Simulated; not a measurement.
# TiO (P-62m): a series of runs

The runs below take TiO through band structure, with PBEsol+U.

Everything below comes from runs of the program. Logs are shortened: lines on timing, memory, paths and dates and some standing lists are left out, and cuts for length are marked.

**1. The structure**

Symmetry: P-62m, No. 189, hexagonal system. The conventional cell has a = 4.989 Å, b = 4.989 Å, c = 2.873 Å, α = 90.00°, β = 90.00°, γ = 120.00°. Ti (site symmetry -62m) is surrounded by 3 O at 1.97 Å. Around Ti (site symmetry -6) lie 6 O at 2.10 Å. O (site symmetry m2m) has 5 Ti at 1.97 to 2.10 Å as nearest neighbours.

The cell comes from a database or a generator and needn't be the stable form of this composition.

**2. Band structure, PBEsol+U**

input.yaml reads:

```yaml
crystal:
  lattice:
    - [4.989087772, 0.0, 0.0]
    - [-2.494543886, 4.3206767523, 0.0]
    - [0.0, 0.0, 2.87331344]
  atoms:
    - { symbol: Ti, position: [0.0, 0.0, 0.0] }
    - { symbol: Ti, position: [0.3333333333, 0.6666666667, 0.5] }
    - { symbol: Ti, position: [0.6666666667, 0.3333333333, 0.5] }
    - { symbol: O, position: [0.0, 0.39444076, 0.0] }
    - { symbol: O, position: [0.39444076, 0.0, 0.0] }
    - { symbol: O, position: [0.60555924, 0.60555924, 0.0] }
hamiltonian:
  xc: pbesol
  pseudopotentials: { kind: paw }
  hubbard: { sites: [{ species: Ti, l: d, u_eff: 6.0 }] }
kpoints:
  mp_grid: { grid: [6, 6, 9] }
  band_path:
    path:
      - [[0.0, 0.0, 0.0], [0.5, 0.0, 0.0], [0.3333333333, 0.3333333333, 0.0], [0.0, 0.0, 0.0], [0.0, 0.0, 0.5], [0.5, 0.0, 0.5], [0.3333333333, 0.3333333333, 0.5], [0.0, 0.0, 0.5]]
      - [[0.5, 0.0, 0.5], [0.5, 0.0, 0.0]]
      - [[0.3333333333, 0.3333333333, 0.0], [0.3333333333, 0.3333333333, 0.5]]
    npoints: 14
scf:
  occupations: { method: fermi_dirac, width: 0.05 }
  n_extra_bands: 15
output:
  forces: true
  stress: true
  eigenvalues: true
  fatbands: false
```

Potentials or basis: built-in PAW.

The run is started by

```console
dft run input.yaml --threads 2 --pin off --max-ram 5632MiB --backend cpu --events-out ev --progress --plain --runs-dir out
```

Output:

```text
Warning: RAYON_NUM_THREADS=2 ignored (pool sized by the plan → 2); use --threads N
Ti: projections on atomic orbitals take those of the free atom [Ne] 3s2 3p6 3d2 4s2, of charge +0.00 (hamiltonian.pseudopotentials.projection_atoms); the dataset's partial waves leave at most 4.1e-7 of an orbital's norm unspanned inside its sphere
O: projections on atomic orbitals take those of the free atom [He] 2s2 2p4, of charge +0.00 (hamiltonian.pseudopotentials.projection_atoms); the dataset's partial waves leave at most 1.9e-8 of an orbital's norm unspanned inside its sphere
scf.n_extra_bands = 15 over 27 filled bands (N_el = 54.0): the run solves 42 bands
Engine: dft, aarch64-unknown-linux-gnu
Pseudopotentials: kind: paw
Pseudopotential: Ti, paw, valence charge 12, recommended cutoff 420 eV (normal), Ti.paw
Pseudopotential: O, paw, valence charge 6, recommended cutoff 420 eV (normal), O.paw
Functional definition: PBEsol
  exchange = pbesol_x
  correlation = pbesol_c
Crystal: 6 atoms, lattice volume = 61.938 Å³
Basis set: ecut = 420 eV, 1251 PW (Γ), exchange–correlation on 72×72×40 points (8 copies of the dense FFT grid, shifted against one another)
Bands: 42, of which v1, the nominal top of the filled ones, is band 27 counted from 1 (26 counted from 0)
Symmetry: 12 space group operations
Space group: P-62m (ITA 189), of the structure as read, at distance tolerance 4.0e-5 Å
k-points: 35 of 324 (time reversal used)
Non-local potential: Ti, projectors of the file, l = 0: 3, l = 1: 2, l = 2: 3, l = 3: 1
Non-local potential: O, projectors of the file, l = 0: 2, l = 1: 2, l = 2: 1
PAW form: soft (Blöchl's): semilocal exchange-correlation on the pseudo side does not see the compensation charge
PAW frozen core: Ti, regenerated for the run's functional, and the local potential with it (the file was generated under x = pbe(κ = 0.804, μ = 0.2195149727645171), c = pbe(β = 0.06672455060314922))
PAW frozen core: O, regenerated for the run's functional, and the local potential with it (the file was generated under x = pbe(κ = 0.804, μ = 0.2195149727645171), c = pbe(β = 0.06672455060314922))
PAW one-centre angular grid: Ti, 590 points (default); XC on 64 Gauss nodes
PAW one-centre angular grid: O, 110 points (default); XC on 64 Gauss nodes
Initial density: superposition of atomic densities (chi_scale 0.1, normalization cell, long waves of neutral atoms under a Hubbard term (reshape's long-wave potential 0.02 eV rms, cloud 2.26 Å wide))
Initial wavefunctions: pseudopotential atomic-orbital guess
Functional: x = pbesol(κ = 0.804, μ = 0.12345679012345678), c = pbesol(β = 0.046)
SCF iter   1: F=—  HF=-9095.045243 eV  |F-HF|=—  |Δ(HF+E_count)|=         —  Δρ=7.66e-2  dr2=6.80e0  ethr=3.10e-3  ⟨swp⟩=5.6  Hψ=5002  notcnv=0  defer=8
preconditioner: auto → Resta (q_TF=auto, 2.667 Å⁻¹)  ε∞=6.2  [insulator: Δε(μ)=0.133 eV  Ē_g=11.385 eV  σ=0.050 eV  W_gap=0.52  n_scr=26 (ndim 8)  ℏωp=25.8 eV  f_vac=0.000  D(μ)=0.76/eV (n_scr^D=6)  ε∞_Penn≈6.2]
SCF iter   2: F=—  HF=-9095.564422 eV  |F-HF|=—  |Δ(HF+E_count)|=   5.19e-1  Δρ=7.15e-2  dr2=4.38e0  ethr=3.10e-3  ⟨swp⟩=2.3  Hψ=2851  notcnv=0  defer=88
preconditioner: auto → Kerker (q_TF=auto, 2.667 Å⁻¹)  [metal: Δε(μ)=0.131 eV  Ē_g=11.591 eV  σ=0.050 eV  W_gap=0.43  n_scr=26 (ndim 8)  ℏωp=25.8 eV  f_vac=0.000  D(μ)=1.20/eV (n_scr^D=6)]
SCF iter   3: F=—  HF=-9095.335922 eV  |F-HF|=—  |Δ(HF+E_count)|=   2.29e-1  Δρ=2.56e-2  dr2=2.83e-1  ethr=3.10e-3  ⟨swp⟩=2.1  Hψ=2200  notcnv=0  defer=79
SCF iter   4: F=—  HF=-9095.555971 eV  |F-HF|=—  |Δ(HF+E_count)|=   2.20e-1  Δρ=1.62e-2  dr2=1.21e-1  ethr=5.25e-4  ⟨swp⟩=2.0  Hψ=2012  notcnv=0  defer=84
SCF iter   5: F=—  HF=-9095.667923 eV  |F-HF|=—  |Δ(HF+E_count)|=   1.12e-1  Δρ=8.10e-3  dr2=2.76e-2  ethr=2.23e-4  ⟨swp⟩=2.9  Hψ=2912  notcnv=0  defer=114
SCF iter   6: F=—  HF=-9095.702595 eV  |F-HF|=—  |Δ(HF+E_count)|=   3.47e-2  Δρ=5.98e-3  dr2=3.16e-2  ethr=5.10e-5  ⟨swp⟩=2.0  Hψ=2727  notcnv=0  defer=124
SCF iter   7: F=—  HF=-9095.702765 eV  |F-HF|=—  |Δ(HF+E_count)|=   1.70e-4  Δρ=2.22e-3  dr2=3.60e-3  ethr=5.10e-5  ⟨swp⟩=2.3  Hψ=2469  notcnv=0  defer=126
SCF iter   8: F=—  HF=-9095.702162 eV  |F-HF|=—  |Δ(HF+E_count)|=   6.03e-4  Δρ=7.72e-4  dr2=3.43e-4  ethr=6.67e-6  ⟨swp⟩=2.4  Hψ=2219  notcnv=0  defer=126
SCF iter   9: F=—  HF=-9095.702250 eV  |F-HF|=—  |Δ(HF+E_count)|=   8.82e-5  Δρ=2.71e-4  dr2=3.85e-5  ethr=6.35e-7  ⟨swp⟩=2.2  Hψ=1910  notcnv=0  defer=126
SCF iter  10: F=—  HF=-9095.702270 eV  |F-HF|=—  |Δ(HF+E_count)|=   1.97e-5  Δρ=1.06e-4  dr2=1.15e-5  ethr=7.14e-8  ⟨swp⟩=2.0  Hψ=2049  notcnv=0  defer=126
SCF iter  11: F=—  HF=-9095.702270 eV  |F-HF|=—  |Δ(HF+E_count)|=   7.44e-7  Δρ=4.41e-5  dr2=8.82e-7  ethr=2.14e-8  ⟨swp⟩=1.7  Hψ=1365  notcnv=0  defer=126
SCF iter  12: F=—  HF=-9095.702270 eV  |F-HF|=—  |Δ(HF+E_count)|=   1.93e-9  Δρ=2.81e-5  dr2=4.35e-7  ethr=1.63e-9  ⟨swp⟩=2.0  Hψ=2211  notcnv=0  defer=126
SCF iter  13: F=-9095.702270 eV  HF=-9095.702270 eV  |F-HF|=7.53e-8  |Δ(HF+E_count)|=   5.17e-8  Δρ=1.13e-5  dr2=9.00e-8  ethr=1.85e-10  ⟨swp⟩=8.2  Hψ=5557  notcnv=0
SCF 1 converged in 13 iterations: F = -9095.702270 eV  dr2 = 9.00e-8
NSCF: frozen V_eff on 129 k-points
SCF converged after 13 iterations
Free energy (F): -9095.702270 eV
Harris-Foulkes:  -9095.702270 eV  (|F-HF|=7.53e-8)
Internal energy: -9095.697251 eV  (E = F + TS)
E sigma→0 (E₀):  -9095.699760 eV
Entropy (-TS):   -0.005020 eV (-0.837 meV/atom)
Fermi energy:    16.317136 eV
--- Per-component energies (eV) ---
  E_band       = -360.868462
  E_kinetic    = 1351.501032
  E_local      = -3000.396721  (includes V_loc(G=0)·N_el)
  E_nonlocal   = 168.378803
  E_hartree    = 1189.200508
  E_xc         = -513.670274
  E_vxc        = -651.886522  (∫ρ·V_xc dr)
  E_hubbard    = 15.998079  (on-site DFT+U / exact-exchange correction)
  E_vhub       = 8.103942  (the Hubbard potential's part of the band-sum identity)
  E_paw        = -3522.882338  (= ΣΔE_a)
  E_vpaw       = -614.973538  (= ΣTr[D̂ρ^β])
  E_aug_tail   = 0.007713  (compensation charges beyond the density's cutoff)
  E_ewald      = -4784.358070
  E_core_change = 0.524017  (= ΣΔE_core)
  E_smearing   = -0.005020  (= −TS)
  E_closure    = -0.000000  (closes the sum)
  Σ components = -9095.702270   (vs F -9095.702270, Δ=0.00e0)
--- Forces (eV/Å), atoms counted from 1 ---
  atom   1  Ti    -0.00000000    -0.00000000     0.00000000
  atom   2  Ti     0.00000000     0.00000000     0.00000000
  atom   3  Ti     0.00000000     0.00000000     0.00000000
  atom   4  O      0.11762859    -0.20373870     0.00000000
  atom   5  O     -0.23525718     0.00000000     0.00000000
  atom   6  O      0.11762859     0.20373870     0.00000000
  max |Σ_I F_I| component: 1.11e-16 eV/Å
--- Stress (GPa, compression-positive) ---
        6.295013       0.000000       0.000000
        0.000000       6.295013       0.000000
        0.000000       0.000000       5.645732
  P = ⅓ Tr σ = 6.0786 GPa (60.786 kbar)
--- Band table (eV; the first three rows and the last of 35) ---
  k-point 0: bands = ["-42.4670", "-42.3793", "-42.3147", "-19.1354", "-19.1354", "-19.0073", "-19.0073", "-18.6738", "-18.6738", "-18.3601", "-18.2558", "-18.2273", "-5.6418", "-3.9470", "-3.9470", "6.9692", "8.6940", "8.6940", "9.6477", "10.0625", "10.0625", "10.7210", "10.7210", "10.8505", "12.3557", "14.9252", "16.2123", "16.2123", "17.0061", "17.6984", "17.6984", "17.7483", "17.7949", "17.7949", "19.1562", "19.1562", "19.4235", "19.4235", "20.9811", "20.9811", "24.1311", "24.1311"]
  k-point 1: bands = ["-42.4606", "-42.3742", "-42.3084", "-19.1209", "-19.1209", "-18.9984", "-18.9984", "-18.6711", "-18.6711", "-18.4288", "-18.3120", "-18.2767", "-5.5131", "-3.9498", "-3.9498", "7.1897", "8.6725", "8.6725", "9.6879", "9.8912", "9.8912", "10.1647", "10.7022", "10.7022", "13.0567", "15.2044", "16.0896", "16.0896", "17.0888", "17.7474", "17.7474", "17.8548", "17.8548", "17.9585", "19.1053", "19.1053", "19.4916", "19.4916", "20.7938", "20.7938", "24.2955", "24.2955"]
  k-point 2: bands = ["-42.4441", "-42.3616", "-42.2927", "-19.0843", "-19.0843", "-18.9768", "-18.9768", "-18.6645", "-18.6645", "-18.6035", "-18.4522", "-18.3955", "-5.1818", "-3.9611", "-3.9611", "7.7657", "8.5924", "8.5924", "8.8443", "9.5037", "9.5037", "10.0752", "10.6839", "10.6839", "14.2424", "15.7761", "15.7761", "15.9849", "17.3093", "17.8614", "17.8614", "17.9092", "17.9092", "18.4848", "18.9815", "18.9815", "19.7733", "19.7733", "20.4263", "20.4263", "24.5988", "24.5988"]
  k-point 34: bands = ["-42.4028", "-42.2957", "-42.2957", "-19.0685", "-19.0685", "-19.0011", "-18.7988", "-18.7988", "-18.7546", "-18.7546", "-18.6218", "-18.5826", "-4.2039", "-4.1059", "-4.1059", "8.0203", "8.0203", "8.5997", "8.5997", "8.6022", "8.8925", "9.9575", "10.7520", "10.7520", "15.2060", "15.4245", "15.4245", "17.2779", "17.2779", "18.4046", "18.4236", "18.5272", "18.5272", "18.6314", "18.6314", "19.5636", "20.3003", "20.3003", "20.6880", "20.7549", "23.8996", "23.8996"]
Occupation matrices written to <dir>
```

It took 22 s on 2 threads of Arm Neoverse V1, shared host; peak memory 0.54 GiB.

Results:

| Quantity | Value |
| --- | --- |
| Free energy | -9095.7023 eV |
| Pressure | 6.1 GPa |
| Largest force | 0.235 eV/Å |
| Band gap on the k mesh | none (metal or under the smearing width) |

Forces on the atoms (eV/Å):
```
Ti   0.000  0.000  0.000
Ti   0.000  0.000  0.000
Ti   0.000  0.000  0.000
O    0.118 -0.204  0.000
O   -0.235  0.000  0.000
O    0.118  0.204  0.000
```

Stress tensor (GPa, compression positive):
```
6.30 0.00 0.00
0.00 6.30 0.00
0.00 0.00 5.65
```

Levels at the corners of the path, in eV from the Fermi level:
```tsv
point	band 24	band 25	band 26	band 27	band 28	band 29	band 30	band 31
Γ	-5.47	-3.96	-1.39	-0.10	-0.10	0.69	1.38	1.38
M	-5.10	-3.03	-2.46	-1.74	0.85	1.52	1.70	2.04
K	-5.46	-2.92	-2.12	-2.12	0.91	1.41	1.41	2.16
Γ	-5.47	-3.96	-1.39	-0.10	-0.10	0.69	1.38	1.38
A	-5.47	-1.29	-1.29	0.09	1.49	1.72	1.72	1.90
L	-5.14	-1.47	-0.95	-0.18	0.81	1.17	1.48	1.68
H	-5.55	-1.08	-0.91	-0.91	1.01	1.01	2.12	2.22
A	-5.47	-1.29	-1.29	0.09	1.49	1.72	1.72	1.90
L	-5.14	-1.47	-0.95	-0.18	0.81	1.17	1.48	1.68
M	-5.10	-3.03	-2.46	-1.74	0.85	1.52	1.70	2.04
K	-5.46	-2.92	-2.12	-2.12	0.91	1.41	1.41	2.16
H	-5.55	-1.08	-0.91	-0.91	1.01	1.01	2.12	2.22
```

Eigenvalues of the final occupation matrices:
```
  site  spin  trace               eigenvalues
site 1     1   1.32  0.20 0.20 0.24 0.24 0.46
site 2     1   1.33  0.14 0.14 0.26 0.26 0.54
site 3     1   1.33  0.14 0.14 0.26 0.26 0.54
```

Caveat: the pressure holds a Pulay correction of +0.6 GPa for the finite cutoff; U without spin polarisation on a metal has little footing; the PAW data sets come from PBE, with cores solved anew for the run's functional, which leaves a small shift of forces and pressure.

**3. Band structure, PBEsol+U**

Changes to input.yaml since step 2:

```diff
@@ -15,3 +15,3 @@
   pseudopotentials: { kind: paw }
-  hubbard: { sites: [{ species: Ti, l: d, u_eff: 6.0 }] }
+  hubbard: { sites: [{ species: Ti, l: d, u_eff: 8.0 }] }
 kpoints:
@@ -32 +32,5 @@
   fatbands: false
+  write_density: true
+  write_potential: true
+  elf: true
+  volumetric_format: npy
```

Potentials or basis: built-in PAW.

The run is started by

```console
dft run input.yaml --threads 2 --pin off --max-ram 5632MiB --backend cpu --events-out ev --progress --plain --runs-dir out
```

Output:

```text
Warning: RAYON_NUM_THREADS=2 ignored (pool sized by the plan → 2); use --threads N
Ti: projections on atomic orbitals take those of the free atom [Ne] 3s2 3p6 3d2 4s2, of charge +0.00 (hamiltonian.pseudopotentials.projection_atoms); the dataset's partial waves leave at most 4.1e-7 of an orbital's norm unspanned inside its sphere
O: projections on atomic orbitals take those of the free atom [He] 2s2 2p4, of charge +0.00 (hamiltonian.pseudopotentials.projection_atoms); the dataset's partial waves leave at most 1.9e-8 of an orbital's norm unspanned inside its sphere
scf.n_extra_bands = 15 over 27 filled bands (N_el = 54.0): the run solves 42 bands
Engine: dft, aarch64-unknown-linux-gnu
Pseudopotentials: kind: paw
Pseudopotential: Ti, paw, valence charge 12, recommended cutoff 420 eV (normal), Ti.paw
Pseudopotential: O, paw, valence charge 6, recommended cutoff 420 eV (normal), O.paw
Functional definition: PBEsol
  exchange = pbesol_x
  correlation = pbesol_c
Crystal: 6 atoms, lattice volume = 61.938 Å³
Basis set: ecut = 420 eV, 1251 PW (Γ), exchange–correlation on 72×72×40 points (8 copies of the dense FFT grid, shifted against one another)
Bands: 42, of which v1, the nominal top of the filled ones, is band 27 counted from 1 (26 counted from 0)
Symmetry: 12 space group operations
Space group: P-62m (ITA 189), of the structure as read, at distance tolerance 4.0e-5 Å
k-points: 35 of 324 (time reversal used)
Non-local potential: Ti, projectors of the file, l = 0: 3, l = 1: 2, l = 2: 3, l = 3: 1
Non-local potential: O, projectors of the file, l = 0: 2, l = 1: 2, l = 2: 1
PAW form: soft (Blöchl's): semilocal exchange-correlation on the pseudo side does not see the compensation charge
PAW frozen core: Ti, regenerated for the run's functional, and the local potential with it (the file was generated under x = pbe(κ = 0.804, μ = 0.2195149727645171), c = pbe(β = 0.06672455060314922))
PAW frozen core: O, regenerated for the run's functional, and the local potential with it (the file was generated under x = pbe(κ = 0.804, μ = 0.2195149727645171), c = pbe(β = 0.06672455060314922))
PAW one-centre angular grid: Ti, 590 points (default); XC on 64 Gauss nodes
PAW one-centre angular grid: O, 110 points (default); XC on 64 Gauss nodes
Initial density: superposition of atomic densities (chi_scale 0.1, normalization cell, long waves of neutral atoms under a Hubbard term (reshape's long-wave potential 0.02 eV rms, cloud 2.26 Å wide))
[... 30 lines left out ...]
--- Per-component energies (eV) ---
  E_band       = -341.226402
  E_kinetic    = 1360.805113
  E_local      = -3031.735584  (includes V_loc(G=0)·N_el)
  E_nonlocal   = 176.596088
  E_hartree    = 1213.779332
  E_xc         = -514.011692
  E_vxc        = -652.290079  (∫ρ·V_xc dr)
  E_hubbard    = 14.304680  (on-site DFT+U / exact-exchange correction)
  E_vhub       = -2.299129  (the Hubbard potential's part of the band-sum identity)
  E_paw        = -3526.908295  (= ΣΔE_a)
  E_vpaw       = -619.869853  (= ΣTr[D̂ρ^β])
  E_aug_tail   = 0.007770  (compensation charges beyond the density's cutoff)
  E_ewald      = -4784.358070
  E_core_change = 0.524017  (= ΣΔE_core)
  E_smearing   = -0.002273  (= −TS)
  E_closure    = 0.000000  (closes the sum)
  Σ components = -9090.998915   (vs F -9090.998915, Δ=0.00e0)
--- Forces (eV/Å), atoms counted from 1 ---
  atom   1  Ti    -0.00000000    -0.00000000     0.00000000
  atom   2  Ti     0.00000000    -0.00000000     0.00000000
  atom   3  Ti    -0.00000000     0.00000000     0.00000000
  atom   4  O      0.40350607    -0.69889301     0.00000000
  atom   5  O     -0.80701214     0.00000000     0.00000000
  atom   6  O      0.40350607     0.69889301     0.00000000
  max |Σ_I F_I| component: 5.55e-17 eV/Å
--- Stress (GPa, compression-positive) ---
       32.156948      -0.000000       0.000000
        0.000000      32.156948       0.000000
        0.000000       0.000000      26.413960
  P = ⅓ Tr σ = 30.2426 GPa (302.426 kbar)
--- Band table (eV; the first three rows and the last of 35) ---
  k-point 0: bands = ["-42.5590", "-41.5066", "-41.4321", "-19.3096", "-19.3096", "-18.5400", "-18.5400", "-18.1877", "-18.1877", "-18.0930", "-16.8159", "-16.7182", "-5.3207", "-3.4840", "-3.4840", "7.0894", "9.0334", "9.0334", "9.4799", "10.6259", "10.6259", "11.0146", "11.2339", "11.2870", "11.2870", "13.6553", "16.2483", "17.3042", "17.3042", "17.3389", "19.3023", "19.3023", "19.4130", "19.4130", "20.4452", "20.4452", "20.9350", "20.9350", "22.6591", "22.6591", "24.1115", "24.1115"]
  k-point 1: bands = ["-42.5523", "-41.5002", "-41.4233", "-19.3025", "-19.3025", "-18.5275", "-18.5275", "-18.1818", "-18.1818", "-18.1412", "-16.9000", "-16.7795", "-5.1822", "-3.4824", "-3.4824", "7.3539", "9.0376", "9.0376", "9.4598", "10.2474", "10.4385", "10.4385", "11.2741", "11.2741", "12.0401", "13.9570", "16.3007", "17.2354", "17.2354", "17.5687", "19.2368", "19.2368", "19.4367", "19.4367", "20.3700", "20.3700", "21.0815", "21.0815", "22.4300", "22.4300", "24.3143", "24.3143"]
  k-point 2: bands = ["-42.5372", "-41.4881", "-41.4031", "-19.2852", "-19.2852", "-18.4966", "-18.4966", "-18.2601", "-18.1669", "-18.1669", "-17.1037", "-16.9298", "-4.8305", "-3.4832", "-3.4832", "8.0521", "8.7049", "9.0282", "9.0282", "10.0116", "10.0116", "10.1570", "11.2564", "11.2564", "13.1371", "14.7107", "16.4353", "17.0314", "17.0314", "18.1443", "18.9929", "18.9929", "19.5354", "19.5354", "20.3434", "20.3434", "21.3785", "21.3785", "22.0193", "22.0193", "24.6901", "24.6901"]
  k-point 34: bands = ["-42.5053", "-41.4129", "-41.4129", "-19.2630", "-19.2630", "-18.5717", "-18.3711", "-18.2965", "-18.2965", "-18.1089", "-17.3025", "-17.3025", "-3.7716", "-3.6168", "-3.6168", "8.3294", "8.3294", "8.8724", "9.1172", "9.1355", "9.1355", "10.6646", "11.1810", "11.1810", "15.5948", "15.5948", "15.7744", "17.1756", "17.5885", "17.5885", "19.2044", "19.2044", "20.0678", "20.0678", "20.2282", "20.8299", "21.3523", "21.7756", "21.7756", "22.4040", "24.1188", "24.1188"]
Occupation matrices written to <dir>
```

It took 24 s on 2 threads of Arm Neoverse V1, shared host; peak memory 0.57 GiB.

What came out:

* Free energy: -9090.9989 eV
* Pressure: 30.2 GPa
* Largest force: 0.807 eV/Å
* Band gap along the path: none (metal or under the smearing width)

Forces on the atoms (eV/Å):
```
Ti   0.000  0.000  0.000
Ti   0.000  0.000  0.000
Ti   0.000  0.000  0.000
O    0.404 -0.699  0.000
O   -0.807  0.000  0.000
O    0.404  0.699  0.000
```

Stress tensor (GPa, compression positive):
```
32.16  0.00  0.00
 0.00 32.16  0.00
 0.00  0.00 26.41
```

Levels at the corners of the path, in eV from the Fermi level:
```csv
point,band 23,band 24,band 25,band 26,band 27,band 28,band 29,band 30,band 31,band 32
Γ,-5.36,-5.30,-5.30,-2.93,-0.34,0.71,0.71,0.75,2.71,2.71
M,-5.62,-4.95,-4.91,-3.62,-2.57,1.53,2.32,2.47,2.92,3.35
K,-5.72,-5.20,-4.88,-3.19,-3.19,2.02,2.04,2.04,3.39,3.39
Γ,-5.36,-5.30,-5.30,-2.93,-0.34,0.71,0.71,0.75,2.71,2.71
A,-5.26,-5.26,-1.12,-0.15,-0.15,0.11,0.17,2.27,2.27,3.06
L,-6.16,-4.94,-1.14,-0.89,-0.12,0.35,0.54,1.64,2.11,2.86
H,-5.39,-5.39,-0.93,-0.93,-0.47,0.38,0.96,0.96,2.61,2.61
A,-5.26,-5.26,-1.12,-0.15,-0.15,0.11,0.17,2.27,2.27,3.06
L,-6.16,-4.94,-1.14,-0.89,-0.12,0.35,0.54,1.64,2.11,2.86
M,-5.62,-4.95,-4.91,-3.62,-2.57,1.53,2.32,2.47,2.92,3.35
K,-5.72,-5.20,-4.88,-3.19,-3.19,2.02,2.04,2.04,3.39,3.39
H,-5.39,-5.39,-0.93,-0.93,-0.47,0.38,0.96,0.96,2.61,2.61
```

Eigenvalues of the final occupation matrices:
| site | spin | trace | eigenvalues |
| --- | --- | --- | --- |
| site 1 | 1 | 1.24 | 0.09 0.09 0.16 0.16 0.73 |
| site 2 | 1 | 1.31 | 0.12 0.12 0.13 0.13 0.82 |
| site 3 | 1 | 1.31 | 0.12 0.12 0.13 0.13 0.82 |

Caveat: the pressure on the cell as given is tens of GPa; the pressure holds a Pulay correction of +0.6 GPa for the finite cutoff; U without spin polarisation on a metal has little footing; the PAW data sets come from PBE, with cores solved anew for the run's functional, which leaves a small shift of forces and pressure.
